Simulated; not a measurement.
**Electric field gradients in RbAlH4**

The cell is a computed structure from the Materials Project (it need not be an observed phase), atoms as given.

```
CELL_PARAMETERS angstrom
9.34242 0.00000 0.00000
0.00000 5.81072 0.00000
0.00000 0.00000 7.56195
ATOMIC_POSITIONS crystal
Rb 0.18130 0.25000 0.65968
Rb 0.81870 0.75000 0.34032
Rb 0.31870 0.75000 0.15968
Rb 0.68130 0.25000 0.84032
Al 0.06181 0.25000 0.18635
Al 0.93819 0.75000 0.81365
Al 0.43819 0.75000 0.68635
Al 0.56181 0.25000 0.31365
H 0.08012 0.02397 0.31168
H 0.91988 0.97603 0.68832
H 0.41988 0.97603 0.81168
H 0.91988 0.52397 0.68832
H 0.58012 0.02397 0.18832
H 0.08012 0.47603 0.31168
H 0.58012 0.47603 0.18832
H 0.41988 0.52397 0.81168
H 0.18882 0.25000 0.04001
H 0.81118 0.75000 0.95999
H 0.31118 0.75000 0.54001
H 0.68882 0.25000 0.45999
H 0.40263 0.25000 0.39926
H 0.59737 0.75000 0.60074
H 0.09737 0.75000 0.89926
H 0.90263 0.25000 0.10074
```

Sites (sets of like atoms) are named by element and the number of their first atom in this list.

Computed with an electronic-structure code: DFT, r2SCAN, plane waves and PAW, scalar-relativistic, 500 eV cutoff, Γ-centred 3×5×4 k-points, Fermi–Dirac smearing 0.02 eV.

V_zz is the principal component of the electric field gradient with the largest magnitude, η = (V_xx − V_yy)/V_zz and C_Q = eQV_zz/h. Directions are in the Cartesian axes of the cell vectors above, for the atom listed; none is given where the gradient is under 0.02 or η is above 0.95.

```
site  first atom                               first shell  V_zz (10²¹ V/m²)     η  direction of V_zz (x, y, z)
  Rb           1                       12 H at 2.86–3.51 Å              1.36  0.66               0.00 1.00 0.00
  Al           5                        4 H at 1.62–1.63 Å             -0.53  0.17              0.99 0.00 -0.15
  H9           9  1 Al at 1.63 Å; also 3 Rb at 2.92–3.09 Å              0.87  0.03             -0.10 0.81 -0.57
 H17          17  1 Al at 1.62 Å; also 3 Rb at 2.88–3.28 Å              0.92  0.02              0.71 0.00 -0.71
 H21          21       1 Al at 1.62 Å; also 1 Rb at 2.86 Å              0.98  0.01              0.91 0.00 -0.42
```

At H9, H17 and H21 V_zz points along its bond to Al (within 2°) in each case.

Without spin–orbit coupling (the program notes it for Rb) the gradients can shift by some per cent, and by up to a factor of two, as the program warns. With these PAW files V_zz is typically within 2 to 3 % of all-electron values, but misses above 10 % occur on Al.

Run time: the run behind this (24 atoms in its input) needed 91 s of wall time on one thread of Arm Neoverse V1. Launch command: `dft run input.yaml --threads 1 --pin off --max-ram 2560MiB --backend cpu --events-out ev --progress --plain --runs-dir out`. The host was shared, and the program was a development build.
